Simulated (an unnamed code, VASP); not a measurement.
# One calculation of TiH, two programs

The input POSCAR:

```
TiH
1.0
    2.9474928546      0.0000000000      0.0000000000
    0.0000000000      2.9474928546      0.0000000000
    0.0000000000      0.0000000000      4.5681404800
Ti H
2 2
Direct
    0.0000000000      0.5000000000      0.0000000000
    0.5000000000      0.0000000000      0.5000000000
    0.0000000000      0.0000000000      0.7500000000
    0.0000000000      0.0000000000      0.2500000000
```

INCAR.step1

```
ALGO = Normal
EDIFF = 1E-5
ENCUT = 520
GGA = PE
ISIF = 2
ISMEAR = -1
LASPH = T
LCHARG = F
LREAL = F
LWAVE = T
NBANDS = 21
NELM = 60
PREC = Accurate
SIGMA = 0.05
```

File INCAR.step2:

```
AEXX = 0.1
ALGO = Normal
EDIFF = 1E-6
ENCUT = 520
GGA = PE
HFSCREEN = 0.2
ISIF = 2
ISMEAR = -1
ISTART = 1
LASPH = T
LCHARG = F
LHFCALC = T
LREAL = F
LWAVE = F
NBANDS = 21
NELM = 60
PREC = Accurate
PRECFOCK = Fast
SIGMA = 0.05
```

File KPOINTS:

```
k-points
0
Gamma
  5 5 3
```

The input input.yaml:

```yaml
crystal:
  lattice:
    - [2.9474928546, 0.0, 0.0]
    - [0.0, 2.9474928546, 0.0]
    - [0.0, 0.0, 4.56814048]
  atoms:
    - { symbol: Ti, position: [0.0, 0.5, 0.0] }
    - { symbol: Ti, position: [0.5, 0.0, 0.5] }
    - { symbol: H, position: [0.0, 0.0, 0.75] }
    - { symbol: H, position: [0.0, 0.0, 0.25] }
hamiltonian:
  xc: { exchange: pbe, correlation: pbe, exx: { coeff: 0.1, omega: 0.2 } }
  pseudopotentials: { kind: paw }
kpoints:
  mp_grid: { grid: [5, 5, 3] }
scf:
  occupations: { method: fermi_dirac, width: 0.05 }
output:
  forces: true
  stress: true
  eigenvalues: true
  write_density: true
  write_potential: true
  elf: true
  volumetric_format: npy
```

The cell comes from a database or a generator and needn't be the stable form of this composition.

Alike in both runs: task single point; functional HSE(alpha, omega); k mesh 5 × 5 × 3; occupations fermi-dirac, width 0.05 eV; no spin polarisation.

|  | VASP | unnamed code |
| --- | --- | --- |
| version | VASP 6.6.1 | unnamed code |
| potentials or method | VASP PAW PBE potentials, release 64 (Ti_sv, H) | unnamed-code PAW |
| plane-wave cutoff (eV) | 520 | 420 |
| valence electrons in the cell | 26 | 26 |

|  | VASP | unnamed code | unnamed code less VASP |
| --- | --- | --- | --- |
| gap on the k mesh at the Fermi level (eV) | 0.08 | 0.08 | +0.002 |
| least direct gap on the mesh (eV) | 0.22 | 0.22 | +0.002 |
| pressure (GPa) | -0.7 | -0.5 | +0.13 |
| largest component of the traceless stress (GPa) | 0.09 | 0.08 | -0.007 |

Caveats: the k mesh is coarse (spacing up to 0.46 Å⁻¹), so the values aren't converged, least of all with exact exchange; the PAW data sets were made with another functional, which shifts forces and pressure a little (VASP); an odd mesh through Γ misses points on the zone boundary, where band edges often lie (VASP); the PAW data sets come from PBE, with cores solved anew for the run's functional, which leaves a small shift of forces and pressure (unnamed code); the thresholds are loose for stress (unnamed code).

Cost of the runs:

|  | VASP | unnamed code |
| --- | --- | --- |
| wall time | not given | 8.9 s |
| run on | 1 core | 2 threads |
| processor | Intel Xeon Platinum 8488C (Sapphire Rapids) | AMD EPYC 7R13 (Zen 3) |
| GPUs | none | 1 NVIDIA H100 GPU |
| launch command | `mpirun -np 1 vasp_std > vasp.out` | not recorded |

Each time is that of a single run on a host shared with other jobs, which can slow it. A time includes anything else that the run computed. The unnamed code was a development build. These times show the scale of the cost.
